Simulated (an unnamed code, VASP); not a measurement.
**One calculation of SnS2, two programs**

```
CELL_PARAMETERS angstrom
3.70019 0.00000 0.00000
-1.85010 3.20446 0.00000
0.00000 0.00000 12.42067
ATOMIC_POSITIONS crystal
Sn 0.66667 0.33333 0.12501
Sn 0.33333 0.66667 0.62501
S 0.00000 0.00000 0.50659
S 0.00000 0.00000 0.00659
S 0.33333 0.66667 0.24340
S 0.66667 0.33333 0.74340
```

Change from the starting cell: volume scaled by 1.02.

Alike in both runs: task single point; functional PBEsol; k mesh 8 × 8 × 3; occupations fermi-dirac, width 0.05 eV; no spin polarisation.

|  | VASP | unnamed code |
| --- | --- | --- |
| version | VASP 6.6.1 | unnamed code |
| potentials or method | VASP PAW PBE potentials, release 64 (Sn_d, S) | unnamed-code PAW |
| plane-wave cutoff (eV) | 520 | 420 |
| valence electrons in the cell | 52 | 52 |

```tsv
	VASP	unnamed code	unnamed code less VASP
gap on the k mesh at the Fermi level (eV)	1.29	1.28	-0.009
least direct gap on the mesh (eV)	1.51	1.51	0.000
pressure (GPa)	-2.0	-1.9	+0.06
largest component of the traceless stress (GPa)	0.80	0.79	-0.017
rms of the force components (eV/Å)	0.066	0.066	+0.0002
```

Atom by atom the forces differ by 0.000 eV/Å (rms over components).

Caveats: spin-orbit coupling is left out, which moves the levels of the heavy elements; this functional lacks dispersion, which binds the layers, so the pressure and a relaxed spacing across them are unreliable; the PAW data sets were made with another functional, which shifts forces and pressure a little (VASP); an odd mesh through Γ misses points on the zone boundary, where band edges often lie (VASP); odd divisions of the mesh miss points on the zone boundary, where band edges often lie, so the gap on the mesh can be too wide (unnamed code); the PAW data sets come from PBE, with cores solved anew for the run's functional, which leaves a small shift of forces and pressure (unnamed code).

How long it took:

|  | VASP | unnamed code |
| --- | --- | --- |
| wall time | not given | 7.6 s |
| run on | 2 cores (one MPI rank each) | 1 thread |
| processor | AMD EPYC 7R43 (Zen 3) | Intel Xeon at 2.3 GHz |
| launch command | `mpirun -np 2 vasp_std > vasp.out` | `dft run input.yaml --threads 1 --pin off --max-ram 3584MiB --backend cpu --events-out ev --progress --plain --runs-dir out` |

Each run was timed once on a host shared with other jobs, which can slow it. A run may also have computed things that aren't shown. The unnamed code was a development build.
